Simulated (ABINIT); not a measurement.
Runs of ABINIT 10.8.3 (patched build) on CrB2. The structure is hexagonal, space group P6/mmm (No. 191). The conventional cell has a = 2.970 Å, b = 2.970 Å, c = 3.070 Å, α = 90.00°, β = 90.00°, γ = 120.00°. Cr (site symmetry 6/mmm) is surrounded by 12 B at 2.30 Å. B (site symmetry -6m2) has 3 B at 1.71 Å as nearest neighbours. 

```tsv
task	level	potentials or basis	U	cell	k mesh	cutoff (eV)	bands in the sums	broadening (eV)	scissor shift (eV)	tensor components	double counting (usepawu)	mesh quality	gap on the mesh (eV)	pressure (GPa)	moment (μB)
optical spectrum	LDA	PseudoDojo NC SR LDA v0.4.1 standard	-	as given	12 × 12 × 10, shifted	1088	22	0.05	0	[11, 33]	-	not flagged	-	-	(c)
single point	LDA	PseudoDojo NC SR LDA v0.4.1 standard	-	cell relaxed	8 × 8 × 7	1279	-	-	-	-	-	not flagged	none	(b)	(a)
single point	PBE	PseudoDojo NC SR PBE v0.4.1 standard	-	cell stretched	8 × 8 × 7	1088	-	-	-	-	-	not flagged	none	-	1.65
Hund's J by linear response	PBEsol+U	JTH PAW PBE v2.0	Cr d U = 0 eV	as given	5 × 5 × 4	626	-	-	-	-	1	coarse	none	-12.6	0.96
single point	LDA	PseudoDojo NC SR LDA v0.4.1 standard	-	as given	8 × 8 × 7	1088	-	-	-	-	-	not flagged	none	-	0.97
phonons	LDA	PseudoDojo NC SR LDA v0.4.1 standard	-	cell relaxed at zero pressure by an earlier run	8 × 8 × 8, shifted	1279	-	-	-	-	-	not flagged	-	0.1	0.20
relaxation of cell and atoms	PBEsol	unnamed-code PAW PBE default generated set, frozen core	-	relaxed	8 × 8 × 7	419	-	-	-	-	-	not flagged	none	0.0	0.73
```

Alike in all rows: spin collinear, ferromagnetic start; smearing fermi-dirac 0.05 eV.

Question: Estimate the missing entries.

Answer: (a) 0.30; (b) 0.2; (c) 1.07.

Caveats: some runs use coarse meshes; a cell with one magnetic atom can't hold antiferromagnetic order, which such compounds often take (some runs); the PAW data sets were made with another functional, which shifts forces and pressure a little (some runs); the atomic spheres overlap (some runs); the intraband (Drude) term is left out (some runs); spectra need much finer meshes, so this one isn't converged (some runs); independent-particle spectra lack excitons (some runs); the shifted atom has its images in every cell, so this scalar value isn't converged in cell size and belongs to these projectors alone (some runs).

A gap of «none» marks a metal or a gap under the smearing width.

Cost: 7 timed runs behind this needed 23 s to 19 min of wall time each (median 4.8 min), on 1 to 4 threads or MPI ranks of various Arm Neoverse and Intel Xeon processors. For example: LDA single point (2 runs, 3 atoms), 23 to 71 s each on 1 to 4 threads or MPI ranks; PBE single point (3 atoms), 2 min on one thread; LDA phonon run, 4.8 min on 4 MPI ranks; PBEsol cell relaxation (3 atoms), 19 min on one thread. Launch command of the longest: `abinit run.abi > log 2>&1`. Each time covers all that its run computed. The hosts were shared with other jobs.
